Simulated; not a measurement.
A first try at a comparison of functionals at one structure of Sn, space group Im-3m, using the Python package of the program (0.2.0).

Notebook, run cell by cell (the value of a cell's last expression is shown):

```python
import dft as az
```

```python
cell = (
    az.Lattice.from_parameters(3.281633, 3.281633, 3.281633, alpha=109.47122, beta=109.47122, gamma=109.47122)
    .atom("Sn", (0.0, 0.0, 0.0))
)
```

```python
cell.resolved().tree()["lattice"]
```

    ((3.281633, 0.0, 0.0), (-1.0938776324043775, 3.0939532756676194, 0.0),
     (-1.0938776324043775, -1.5469765651525198, 2.6794421768127985))

```python
model = (
    cell.calculation()
    .kpoints(4, 4, 4, spacing=0.3)
    .basis(450)
    .occupations(az.OccupationsMethod.FERMI_DIRAC, width=100 * az.meV)
    .pseudopotentials("paw")
    .stress()
)
```

    Traceback (most recent call last):
      File "<cell 4>", line 3, in <module>
        .kpoints(4, 4, 4, spacing=0.3)
         ~~~~~~~^^^^^^^^^^^^^^^^^^^^^^
      ...
    dft.errors.InputError: .kpoints(mesh=…, spacing=…): a call gives one of these, and each replaces what the others stated  [kpoints.mp_grid]

Find the fault and give the corrected session.

The fault: mesh divisions and a spacing exclude each other. The change:

```diff
--- before
+++ after
@@
     cell.calculation()
-    .kpoints(4, 4, 4, spacing=0.3)
+    .kpoints(12, 12, 12)
     .basis(450)
```

Notebook, run cell by cell (the value of a cell's last expression is shown):

(earlier cells as before)

In [4]:
```python
model = (
    cell.calculation()
    .kpoints(12, 12, 12)
    .basis(450)
    .occupations(az.OccupationsMethod.FERMI_DIRAC, width=100 * az.meV)
    .pseudopotentials("paw")
    .stress()
)
```

In [5]:
```python
rows = []
for value in ["lda", "pbesol", "blyp"]:
    summary = model.functional(value).run(threads=1).report
    rows.append((value, summary["free_energy_ev"] / len(summary["lattice"]["sites"]), summary["n_iterations"], sum(summary["stress_gpa"][i][i] for i in range(3)) / 3, summary["n_kpoints"]))
```

In [6]:
```python
print("  functional   F/atom (eV)    iterations       P (GPa)      k-points")
for row in rows:
    print(f"{str(row[0]):>12s}  {row[1]:12.5f}  {row[2]:12d}  {row[3]:12.3f}  {row[4]:12d}")
```
```text
  functional   F/atom (eV)    iterations       P (GPa)      k-points
         lda   -5879.47849             6        -3.442            72
      pbesol   -5949.75559             7        -2.157            72
        blyp   -6040.33522             6         5.315            72
```

BLYP can be off by several per cent in the lattices of metals, and by several GPa in the pressure at a fixed cell. Pressure is positive in compression. This isn't the structure that Sn takes at ambient conditions. Total energies of different functionals can't be compared; pressures, moments and gaps at this one structure can. Run time: 4.6 s on 1 thread of Arm Neoverse V1 (shared host), peak memory 0.35 GiB.
